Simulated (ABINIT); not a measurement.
AlPt3:

```
Pt Al
1.0
     3.88993    0.00000    0.00000
     0.00000    3.88993    0.00000
     0.00000    0.00000    3.88993
Pt Al
3 1
Direct
  0.50000 0.00000 0.50000
  0.50000 0.50000 0.00000
  0.00000 0.50000 0.50000
  0.00000 0.00000 0.00000
```

The cell comes from a database or a generator and needn't be the stable form of this composition.

Base run:

```yaml
Program: ABINIT 10.8.3 (patched build)
Functional: RPBE
Potentials_or_basis: JTH PAW PBE v2.0
Cutoff: 517 eV
k_mesh: 7 × 7 × 7
Occupations: fermi-dirac, width 0.05 eV
Spin: no spin polarisation
```

Its results: band gap on the k mesh none (metal or under the smearing width); pressure 9.0 GPa.

Q: After a change of settings the same cell gave: band gap on the k mesh none (metal or under the smearing width); pressure 6.1 GPa. Which change was it?
A. functional from RPBE to PW91
B. functional from RPBE to revPBE
C. functional from RPBE to WC
D. functional from RPBE to BLYP

A: A.

PW91 binds more tightly than RPBE, so the same cell stands under less pressure.

Caveats: the PAW data sets were made with another functional, which shifts forces and pressure a little.

Time and hardware: 10 timed runs behind this (inputs of 4 atoms) needed 21 to 48 s of wall time each (median 39 s), on one thread of Arm Neoverse V1 or Intel Xeon 6975P-C (Granite Rapids). The hosts were shared, so the times are rough.
